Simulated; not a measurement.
The cell is COD entry 9008485, as deposited and not checked against the literature; nothing was relaxed.

Th: DFT, PBE, PAW with the program's default frozen-core files, scalar-relativistic.

```yaml
crystal:
  lattice:
    - [0.0, 2.54215, 2.54215]
    - [2.54215, 0.0, 2.54215]
    - [2.54215, 2.54215, 0.0]
  atoms:
    - { symbol: Th, position: [0.0, 0.0, 0.0] }
kpoints:
  mp_grid: { grid: [11, 11, 11] }
  band_path:
    path:
      - [0.0, 0.0, 0.0]
      - [0.5, 0.0, 0.5]
      - [0.625, 0.25, 0.625]
      - [0.375, 0.375, 0.75]
      - [0.0, 0.0, 0.0]
      - [0.5, 0.5, 0.5]
      - [0.5, 0.25, 0.75]
      - [0.5, 0.0, 0.5]
    npoints: 8
scf:
  occupations: { method: fermi_dirac, width: 0.05 }
hamiltonian:
  xc: pbe
  pseudopotentials: { kind: paw }
output:
  forces: true
  stress: true
  eigenvalues: true
  efg: { contact_densities: true }
  populations: true
  bader: true
  dos: { projected: true, de: 0.2, e_range: [-14, 8] }
```

Output:

```
Th: projections on atomic orbitals take those of the free atom [Xe 4f14 5d10] 5f0 6s2 6p6 6d2 7s2, of charge +0.00 (hamiltonian.pseudopotentials.projection_atoms); the dataset's partial waves leave at most 9.8e-5 of an orbital's norm unspanned inside its sphere
Th: output.efg is read without spin–orbit coupling, which moves field gradients at and beside such atoms by some per cent and up to a factor of two; PAW files take it under magnetization.noncollinear and magnetization.spin_orbit
Engine: dft
Pseudopotentials: kind: paw
Pseudopotential: Th, paw, valence charge 12, recommended cutoff 420 eV (normal)
Functional definition: PBE
  parameter kappa = 0.804
  parameter beta = 0.06672455060314922
  exchange = pbe_x(kappa = kappa, mu = beta*pi^2/3)
  correlation = pbe_c(beta = beta)
Crystal: 1 atoms, lattice volume = 32.857 Å³
Basis set: ecut = 420 eV, 645 PW (Γ), exchange–correlation on 50×50×50 points (8 copies of the dense FFT grid, shifted against one another)
Bands: 10, of which v1, the nominal top of the filled ones, is band 6 counted from 1 (5 counted from 0)
Symmetry: 48 space group operations
Space group: Fm-3m (ITA 225), of the structure as read, at distance tolerance 3.2e-5 Å
k-points: 56 of 1331
Non-local potential: Th, projectors of the file, l = 0: 3, l = 1: 2, l = 2: 2, l = 3: 3
PAW form: soft (Blöchl's): semilocal exchange-correlation on the pseudo side does not see the compensation charge
PAW one-centre angular grid: Th, 590 points (default); XC on 64 Gauss nodes
Initial density: superposition of atomic densities (neutral atoms: chi_scale 0, normalization atom), corrected by the library's trained network
Initial wavefunctions: pseudopotential atomic-orbital guess
Functional: x = pbe(κ = 0.804, μ = 0.2195149727645171), c = pbe(β = 0.06672455060314922)
SCF iter   1: F=—  HF=-13233.665724 eV  |F-HF|=—  |Δ(HF+E_count)|=         —  Δρ=4.78e-3  dr2=2.87e-3  ethr=1.77e-3  ⟨swp⟩=4.2  Hψ=2918  notcnv=0
preconditioner: auto → none  [metal: Δε(μ)=0.067 eV  Ē_g=12.467 eV  σ=0.050 eV  W_gap=0.32  n_scr=8 (ndim 8)  ℏωp=20.5 eV  f_vac=0.000  D(μ)=1.58/eV (n_scr^D=14)  sad-step TF]
SCF iter   2: F=—  HF=-13233.667051 eV  |F-HF|=—  |Δ(HF+E_count)|=   1.33e-3  Δρ=2.79e-3  dr2=1.03e-3  ethr=2.39e-5  ⟨swp⟩=2.1  Hψ=1158  notcnv=0
SCF iter   3: F=—  HF=-13233.667520 eV  |F-HF|=—  |Δ(HF+E_count)|=   4.70e-4  Δρ=1.58e-4  dr2=4.05e-6  ethr=8.56e-6  ⟨swp⟩=3.0  Hψ=1103  notcnv=0
SCF iter   4: F=—  HF=-13233.667526 eV  |F-HF|=—  |Δ(HF+E_count)|=   5.39e-6  Δρ=2.82e-5  dr2=2.39e-7  ethr=3.38e-8  ⟨swp⟩=2.2  Hψ=847  notcnv=0
iter 5 did not close the SCF: its close was put off for the readings that it lacked (scf_convergence_deferred on its scf_iter line)
SCF iter   5: F=-13233.667526 eV  HF=-13233.667526 eV  |F-HF|=3.44e-8  |Δ(HF+E_count)|=   1.82e-8  Δρ=1.03e-5  dr2=4.76e-8  ethr=1.99e-9  ⟨swp⟩=2.0  Hψ=912  notcnv=0
SCF iter   6: F=-13233.667526 eV  HF=-13233.667526 eV  |F-HF|=7.79e-10  |Δ(HF+E_count)|=   1.54e-8  Δρ=2.05e-6  dr2=1.49e-9  ethr=3.96e-10  ⟨swp⟩=2.0  Hψ=1876  notcnv=0
the search or the solves at the SCF's close seem to have found levels that the self-consistency loop had missed (the run counts 1). By its estimate they hold under 1e-12 electrons; where the run keeps them, the occupations were computed again with them
SCF 1 converged in 6 iterations: F = -13233.667526 eV  dr2 = 1.49e-9
  greatest PAW one-centre occupation: 0.980 electrons in one spin orbital (limit 2), on the Th atom at site 0 (counted from 0), in its partial waves of l = 0
NSCF: frozen V_eff on 57 k-points
SCF converged after 6 iterations
Free energy (F): -13233.667526 eV
Harris-Foulkes:  -13233.667526 eV  (|F-HF|=7.79e-10)
Internal energy: -13233.654669 eV  (E = F + TS)
E sigma→0 (E₀):  -13233.661097 eV
Entropy (-TS):   -0.012857 eV (-12.857 meV/atom)
Fermi energy:    15.366784 eV
--- Per-component energies (eV) ---
  E_band       = -4.303296
  E_kinetic    = 224.858254
  E_local      = -326.355608  (includes V_loc(G=0)·N_el)
  E_nonlocal   = 159.037401
  E_hartree    = 80.839512
  E_xc         = -388.075453
  E_vxc        = -176.754854  (∫ρ·V_xc dr)
  E_paw        = -12049.028112  (= ΣΔE_a)
  E_vpaw       = -46.768162  (= ΣTr[D̂ρ^β])
  E_aug_tail   = -0.000001  (compensation charges beyond the density's cutoff)
  E_ewald      = -934.930662
  E_smearing   = -0.012857  (= −TS)
  E_closure    = 0.000000  (closes the sum)
  Σ components = -13233.667526   (vs F -13233.667526, Δ=0.00e0)
--- Forces (eV/Å), atoms counted from 1 ---
  atom   1  Th    -0.00000000    -0.00000000     0.00000000
  max |Σ_I F_I| component: 1.40e-31 eV/Å
--- Stress (GPa, compression-positive) ---
       -1.196340       0.000000      -0.000000
        0.000000      -1.196340      -0.000000
       -0.000000       0.000000      -1.196340
  P = ⅓ Tr σ = -1.1963 GPa (-11.963 kbar)
--- PAW observables at the nuclei: V_zz in 10²¹ V/m², potentials from the cell's mean, atoms counted from 1 ---
  atom   1  Th V_zz =    +0.000000   η = 0.0000   by run symmetry: forbidden
            electrostatic potential = -20421.962973 V   contact ρ = 31075053.322979 e/Å³
--- Band table (eV; the first three rows and the last of 56) ---
  k-point 0: bands = ["-24.1924", "-1.0242", "-1.0242", "-1.0242", "10.5799", "15.8730", "16.5830", "16.5830", "16.5830", "17.0663"]
  k-point 1: bands = ["-24.1761", "-1.2438", "-1.0485", "-1.0485", "10.9351", "15.4434", "16.6062", "16.6062", "16.8759", "17.0622"]
  k-point 2: bands = ["-24.1321", "-1.7853", "-1.1127", "-1.1127", "11.7617", "15.1044", "16.6150", "16.6150", "16.6986", "17.0696"]
  k-point 55: bands = ["-23.9143", "-2.5936", "-2.4793", "-1.8466", "13.8561", "15.0780", "15.7554", "16.1045", "17.4757", "17.5043"]
--- Löwdin populations: 1 site ---
  site symbol       q [e]
     0     Th     11.9769
  spilling = 0.001925 (of n_electrons = 12.000000)
--- Bader charges: 1 site ---
  site symbol  charge [e]  shift [e]
     0     Th      0.0000     0.0000
  estimated error of the sums over rays = 7.5e-7 e
```

populations.tsv:

```
# site	symbol	l	j	q
# orbitals = lowdin
# n_electrons = 12.000000
# spilling = 0.001925
# projection_atom_Th: [Xe 4f14 5d10] 5f0 6s2 6p6 6d2 7s2
0	Th	0_6S	-	1.905074
0	Th	0_7S	-	0.673717
0	Th	1_6P	-	5.840746
0	Th	2_6D	-	3.050964
0	Th	3_5F	-	0.506404
```

bader_charges.tsv:

```
# site	symbol	x_ang	y_ang	z_ang	partial_charge_e	electrons	volume_ang3	relative_density_drop	shared_charge_e	partial_wave_shift_e
# quadrature_error_electrons = 7.5e-7
0	Th	0.0000	0.0000	0.0000	0.00000	90.00000	32.86	-	0.00000	0.00000
```

Timing: the run behind this took 5.2 s (wall time) on one thread (processor not recorded). The program was a development build.
